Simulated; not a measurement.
**TiAu under changes of volume**

One of the cells (17.228 Å³/atom); the others are scaled copies at fixed shape and fractional positions:

```
Au Ti
1.0
     3.25400    0.00000    0.00000
     0.00000    3.25400    0.00000
     0.00000    0.00000    3.25400
Au Ti
1 1
Cartesian
  0.0000 0.0000 0.0000
  1.6270 1.6270 1.6270
```

Measurements of this composition are mostly on another form, of space group No. 51.

| Property | Result |
| --- | --- |
| Program | unnamed code |
| Functional | PBE0 |
| Potentials or basis | built-in PAW |
| Cutoff | 420 eV (not typed: the program's choice for these potentials) |
| k mesh | 6 × 6 × 6 |
| Occupations | fermi-dirac, width 0.05 eV |
| Spin | no spin polarisation |

```csv
volume (Å³/atom),energy over the lowest point (meV/atom),pressure (GPa)
16.194,19.89,8.6
16.538,?,?
16.883,0.00,0.9
17.228,1.65,-2.3
17.572,9.46,-5.0
17.917,22.95,-7.5
18.261,41.63,-9.8
```

Task: What does the run at 16.538 Å³/atom give?

Result: Energy over the lowest point 5.81 meV/atom; pressure 4.6 GPa.

Worked out: A Birch-Murnaghan fit of order 3 (a polynomial in V^(-2/3)) to the other rows has its minimum at 16.98 Å³/atom with B0 = V·E''(V) = 161 GPa and B' = 5.1. It gives 5.88 meV/atom at 16.538 Å³/atom, against the run's 5.81, and -dE/dV = 4.5 GPa, against 4.6.

Energies are extrapolated to zero smearing.

Caveats: the PAW data sets come from PBE, with cores solved anew for the run's functional, which leaves a small shift of forces and pressure; the thresholds are loose for stress.

Run times: 7 timed runs behind this (PBE0 single point; inputs of 2 atoms) needed 20 to 46 s of wall time each (median 24 s), on one NVIDIA H100 GPU, with 2 threads of AMD EPYC 7R13 (Zen 3). The hosts were shared with other jobs. The program was a development build.
